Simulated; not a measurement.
**ZrS: how the k-point mesh moves the results**

Theory: DFT PBEsol, scalar-relativistic, plane waves, PAW.

```
Zr S
1.0
     0.00231    2.59023    2.57848
     2.57127    0.00471    2.57608
     2.60343    2.61999   -0.02745
Zr S
1 1
Direct
  0.96531 0.01044 0.99769
  0.52237 0.46937 0.48833
```

```json
{
  "plane-wave cutoff": "420 eV",
  "occupation rule": "Gaussian smearing, 0.1 eV",
  "spin treatment": "unpolarised"
}
```

The atoms stay fixed while the k-point mesh is varied. ΔE is the energy extrapolated to zero smearing, less that of the reference run (10×10×10). The cell was strained and its atoms displaced at random, so that forces don't vanish. The meshes are Γ-centred. Pressure is positive in compression.

Times are rough; the reference took 36 s on 1 thread of Arm Neoverse V1, with other jobs on the host, peak memory 0.59 GiB.

(1) Tried: 1×1×1, 2×2×2, 4×4×4, 6×6×6, 10×10×10. From which k-point mesh on does the energy per atom stay within 100, 10 and 1 meV of the reference?

Answers

(1) 2×2×2 for 100 meV, none but the reference for 10 meV, none but the reference for 1 meV. The reference itself isn't shown to be converged.

| mesh | ΔE (meV/atom) | P (GPa) | largest change of a force component (eV/Å) | irreducible points | wall time (s) |
| --- | --- | --- | --- | --- | --- |
| 1×1×1 | 6071 | 54.30 | 11.693 | 1 | 0.75 |
| 2×2×2 | -81.5 | 1.13 | 2.222 | 8 | 0.98 |
| 4×4×4 | 14.1 | 0.25 | 0.322 | 36 | 3.8 |
| 6×6×6 | 16.2 | 0.68 | 0.112 | 112 | 9.1 |
| 10×10×10 | 0.00 | 0.47 | 0.000 | 504 | 36 |

7 further runs of this set didn't finish or converge.